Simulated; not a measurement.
# Band structure of Bi

```yaml
crystal:
  lattice:
    - [-4.44975, 4.44975, 2.06563]
    - [4.44975, -4.44975, 2.06563]
    - [4.44975, 4.44975, -2.06563]
  atoms:
    - { symbol: Bi, position: [0.35434, 0.85434, 0.20869] }
    - { symbol: Bi, position: [0.64566, 0.14566, 0.79131] }
    - { symbol: Bi, position: [0.85434, 0.64566, 0.50000] }
    - { symbol: Bi, position: [0.14566, 0.35434, 0.50000] }
```

Atoms are numbered in the order listed.

The cell is the one relaxed in the Materials Project (mp-568087), not relaxed further here; entries there can be hypothetical.

No spin–orbit coupling, which matters for the heavy atoms here.

Computed with DFT, r2SCAN, all-electron LAPW, scalar-relativistic.

Numerical set-up: a Γ-centred 11×11×11 k mesh, Fermi–Dirac smearing of 0.03 eV, basis error target 1 meV/atom, no spin polarisation.

Points in fractions of the reciprocal vectors of this cell: Γ (0, 0, 0), X (0, 0, 0.5), M (-0.5, 0.5, 0.5), Z (0.304, 0.304, -0.304), Z0 (-0.304, 0.696, 0.304), P (0.25, 0.25, 0.25). The path joins them by straight lines in the order Γ–X–M–Γ–Z–Z0–M–X–P; legs that retrace an earlier one aren't tabulated. Energies are in eV from the Fermi level.

(1) Metal or insulator at this level of theory?

(2) Tabulate bands 71 to 77, counted from the lowest band of the run, along the path.

Results:

(1) No gap opens: metallic or semimetallic.

(2) 
```json
{"k (1/Å)": "0.00", "point": "Γ", "band 71": "-1.29", "band 72": "-1.29", "band 73": "-0.68", "band 74": "-0.32", "band 75": "-0.11", "band 76": "-0.11", "band 77": "3.18"}
{"k (1/Å)": "0.12", "point": "", "band 71": "-1.40", "band 72": "-0.95", "band 73": "-0.94", "band 74": "-0.27", "band 75": "-0.11", "band 76": "0.28", "band 77": "2.85"}
{"k (1/Å)": "0.25", "point": "", "band 71": "-1.67", "band 72": "-1.27", "band 73": "-0.46", "band 74": "-0.20", "band 75": "-0.11", "band 76": "0.92", "band 77": "2.52"}
{"k (1/Å)": "0.37", "point": "", "band 71": "-2.01", "band 72": "-1.47", "band 73": "-0.19", "band 74": "-0.12", "band 75": "-0.09", "band 76": "1.62", "band 77": "2.14"}
{"k (1/Å)": "0.50", "point": "X", "band 71": "-2.25", "band 72": "-1.54", "band 73": "-0.21", "band 74": "-0.12", "band 75": "0.05", "band 76": "1.96", "band 77": "2.03"}
{"k (1/Å)": "0.62", "point": "", "band 71": "-2.08", "band 72": "-1.66", "band 73": "-0.05", "band 74": "0.02", "band 75": "0.09", "band 76": "1.92", "band 77": "2.03"}
{"k (1/Å)": "0.75", "point": "", "band 71": "-1.86", "band 72": "-1.86", "band 73": "-0.12", "band 74": "0.40", "band 75": "0.59", "band 76": "1.78", "band 77": "2.02"}
{"k (1/Å)": "0.87", "point": "", "band 71": "-2.02", "band 72": "-1.73", "band 73": "-0.43", "band 74": "1.00", "band 75": "1.20", "band 76": "1.55", "band 77": "2.02"}
{"k (1/Å)": "1.00", "point": "M", "band 71": "-1.68", "band 72": "-1.68", "band 73": "-0.73", "band 74": "1.43", "band 75": "1.43", "band 76": "1.72", "band 77": "1.94"}
{"k (1/Å)": "1.17", "point": "", "band 71": "-1.96", "band 72": "-1.62", "band 73": "-0.33", "band 74": "0.83", "band 75": "1.02", "band 76": "1.61", "band 77": "1.78"}
{"k (1/Å)": "1.35", "point": "", "band 71": "-1.63", "band 72": "-1.47", "band 73": "-0.40", "band 74": "0.21", "band 75": "0.41", "band 76": "1.18", "band 77": "2.23"}
{"k (1/Å)": "1.53", "point": "", "band 71": "-1.34", "band 72": "-1.13", "band 73": "-0.86", "band 74": "-0.19", "band 75": "0.02", "band 76": "0.44", "band 77": "2.74"}
{"k (1/Å)": "1.70", "point": "Γ", "band 71": "-1.29", "band 72": "-1.29", "band 73": "-0.68", "band 74": "-0.32", "band 75": "-0.11", "band 76": "-0.11", "band 77": "3.18"}
{"k (1/Å)": "1.94", "point": "", "band 71": "-2.36", "band 72": "-2.36", "band 73": "-1.73", "band 74": "0.44", "band 75": "0.44", "band 76": "2.10", "band 77": "2.74"}
{"k (1/Å)": "2.17", "point": "", "band 71": "-3.57", "band 72": "-3.57", "band 73": "-1.11", "band 74": "0.89", "band 75": "0.98", "band 76": "0.98", "band 77": "1.81"}
{"k (1/Å)": "2.40", "point": "", "band 71": "-3.88", "band 72": "-2.38", "band 73": "-0.83", "band 74": "-0.17", "band 75": "0.16", "band 76": "0.78", "band 77": "0.78"}
{"k (1/Å)": "2.63", "point": "Z", "band 71": "-3.10", "band 72": "-2.22", "band 73": "-1.49", "band 74": "-0.32", "band 75": "-0.23", "band 76": "-0.23", "band 77": "0.87"}
{"k (1/Å)": "2.82", "point": "", "band 71": "-3.09", "band 72": "-1.96", "band 73": "-1.59", "band 74": "-0.65", "band 75": "-0.17", "band 76": "0.30", "band 77": "1.14"}
{"k (1/Å)": "3.02", "point": "", "band 71": "-2.62", "band 72": "-2.62", "band 73": "-0.71", "band 74": "-0.71", "band 75": "-0.40", "band 76": "-0.40", "band 77": "2.40"}
{"k (1/Å)": "3.21", "point": "", "band 71": "-3.09", "band 72": "-1.96", "band 73": "-1.59", "band 74": "-0.65", "band 75": "-0.17", "band 76": "0.30", "band 77": "1.14"}
{"k (1/Å)": "3.41", "point": "Z0", "band 71": "-3.10", "band 72": "-2.22", "band 73": "-1.49", "band 74": "-0.32", "band 75": "-0.23", "band 76": "-0.23", "band 77": "0.87"}
{"k (1/Å)": "3.56", "point": "", "band 71": "-2.15", "band 72": "-2.15", "band 73": "-1.80", "band 74": "-0.84", "band 75": "-0.84", "band 76": "0.72", "band 77": "1.42"}
{"k (1/Å)": "3.71", "point": "", "band 71": "-2.03", "band 72": "-1.30", "band 73": "-1.30", "band 74": "-0.96", "band 75": "-0.96", "band 76": "1.75", "band 77": "1.94"}
{"k (1/Å)": "3.85", "point": "", "band 71": "-1.59", "band 72": "-1.59", "band 73": "-1.19", "band 74": "0.36", "band 75": "0.36", "band 76": "1.85", "band 77": "1.90"}
{"k (1/Å)": "4.00", "point": "M", "band 71": "-1.68", "band 72": "-1.68", "band 73": "-0.73", "band 74": "1.43", "band 75": "1.43", "band 76": "1.72", "band 77": "1.94"}
{"k (1/Å)": "4.50", "point": "X", "band 71": "-2.25", "band 72": "-1.54", "band 73": "-0.21", "band 74": "-0.12", "band 75": "0.05", "band 76": "1.96", "band 77": "2.03"}
{"k (1/Å)": "4.69", "point": "", "band 71": "-2.12", "band 72": "-1.69", "band 73": "-1.13", "band 74": "-0.62", "band 75": "1.02", "band 76": "1.55", "band 77": "1.72"}
{"k (1/Å)": "4.88", "point": "", "band 71": "-2.33", "band 72": "-2.07", "band 73": "-1.32", "band 74": "-1.30", "band 75": "0.33", "band 76": "1.77", "band 77": "1.85"}
{"k (1/Å)": "5.07", "point": "", "band 71": "-3.04", "band 72": "-2.61", "band 73": "-1.57", "band 74": "-0.70", "band 75": "0.63", "band 76": "0.99", "band 77": "1.50"}
{"k (1/Å)": "5.26", "point": "P", "band 71": "-3.73", "band 72": "-3.73", "band 73": "-0.56", "band 74": "-0.56", "band 75": "0.32", "band 76": "0.32", "band 77": "2.01"}
```

Cost: the run behind this (4 atoms in its input) took 3 min of wall time on one thread (processor not recorded). Command: `dft run input.yaml --threads 1 --pin off --max-ram 4096MiB --backend cpu --events-out ev --progress --plain --runs-dir out`. The program was a development build.
